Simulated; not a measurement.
## Computed properties of YTl

```xyz
2
Lattice="3.7510 0.0000 0.0000 0.0000 3.7510 0.0000 0.0000 0.0000 3.7510" Properties=species:S:1:pos:R:3 pbc="T T T"
Y     1.8755    1.8755    1.8755
Tl    0.0000    0.0000    0.0000
```

Atoms are numbered in the order listed.

The cell is COD entry 1527195, as deposited and not checked against the literature; nothing was relaxed.

Spin–orbit coupling is left out, though it moves levels of the heavy atoms by tenths of an eV or more.

Methods: DFT, PBE, all-electron LAPW, scalar-relativistic; DFT, PBE, PAW with the program's default frozen-core files, scalar-relativistic.

For LAPW: a Γ-centred 11×11×11 k mesh, Fermi–Dirac smearing of 0.08 eV, basis error target 0.25 meV/atom, no spin polarisation. PAW takes a cutoff of 420 eV at this cell. The runs share mesh, smearing and spin set-up. Values come from LAPW unless marked.

```
Löwdin charges (with 0.02 e of the cell spilling out of the atomic basis, so their sizes and signs hang on that basis) : Y1 0.55, Tl2 -0.53 e
Pressure at this cell                                                                                                  : 2.41 GPa
Volume per atom                                                                                                        : 26.39 Å³
```

Problem. Bader charges (from the PAW run): what does the calculation give?

Solution. Y1 +1.31, Tl2 -1.31 e.

Problem. Density of states at the Fermi level (0.2 eV bin): what does the calculation give?

Solution. 1.15 states/eV per cell.

Problem. Give the computed value. Band gap.

Solution. none: bands cross the Fermi level, a metal.

Run times: of two timed runs behind this (inputs of 2 atoms), the shorter took 12 s of wall time and the longer 32 s, on one thread (processor not recorded). The program was a development build.
